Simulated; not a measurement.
**CuTe: the effect of functional**

CuTe:

```
CELL_PARAMETERS angstrom
3.15500 0.00000 0.00000
0.00000 4.09200 0.00000
0.00000 0.00000 6.95600
ATOMIC_POSITIONS crystal
Te 0.50000 0.50000 0.77870
Te 0.00000 0.00000 0.22130
Cu 0.50000 0.00000 0.54730
Cu 0.00000 0.50000 0.45270
```

Alike in all runs:

```yaml
Program: an electronic-structure code
Task: band structure
Potentials_or_basis: all-electron LAPW, scalar-relativistic
Cutoff: 269 eV (chosen from the basis error)
Basis_error_allowed: 0.002 eV/atom
k_mesh: 8 × 7 × 4
Occupations: fermi-dirac, width 0.05 eV
Spin: no spin polarisation
```

```csv
functional,pressure (GPa),largest force (eV/Å)
PBEsol,-2.7,0.28
LDA,-5.0,0.52
r2SCAN,?,?
```

Question: What does the run with functional r2SCAN give?

Answer: Pressure -0.4 GPa; largest force 0.29 eV/Å.

Caveats: this functional lacks dispersion, which binds the layers, so the pressure and a relaxed spacing across them are unreliable (some runs).

Wall time of the runs with 4 atoms in the input: PBEsol band structure, 44 s; LDA band structure, 44 s; r2SCAN band structure, 49 s. They ran on 2 threads of Arm Neoverse V2. This isn't a like-for-like benchmark. The hosts were shared, so the times are rough. The program was a development build.
